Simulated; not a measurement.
**Calculated electrostatic potentials at the O nuclei for La2Ce2O7**

Cell: a computed structure from the Materials Project (it need not be an observed phase), atoms as given.

Space group Fd-3m:1 (No. 227); a = 11.1774 Å.

| site | Wyckoff | site symmetry | x | y | z |
| --- | --- | --- | --- | --- | --- |
| La | 16c | .-3m | 0.6250 | 0.3750 | 0.8750 |
| Ce | 16d | .-3m | 0.3750 | 0.1250 | 0.8750 |
| O9 | 8a | -43m | 0.5000 | 0.5000 | 0.0000 |
| O11 | 48f | 2.mm | 0.7806 | 0.5000 | 0.0000 |

One atom of each set is listed; the run and its k-mesh use a cell of 22 atoms with edges of 7.90, 7.90, 7.90 Å.

Computed with an electronic-structure code: DFT, PBE, plane waves and PAW, scalar-relativistic, 420 eV cutoff, Γ-centred 4×4×4 k-points, Fermi–Dirac smearing 0.02 eV.

The potential at a nucleus is that of all electrons and the other nuclei. A higher potential binds the core electrons more strongly, so differences between sites of one element are the initial-state part of core-level shifts.

Question: Rank the O sites by the potential at the nucleus, lowest first, and give each against the lowest.
A. O11: 2 Ce at 2.24 Å, 2 La at 2.63 Å
B. O9: 4 La at 2.42 Å

Answer: B (0.00 V), A (0.25 V).

Run time: the run behind this (22 atoms in its input) took 52 s (wall time) on one thread of Arm Neoverse V1. The command was `dft run input.yaml --threads 1 --pin off --max-ram 2560MiB --backend cpu --events-out ev --progress --plain --runs-dir out`. The host was shared, so the time is rough. The program was a development build.
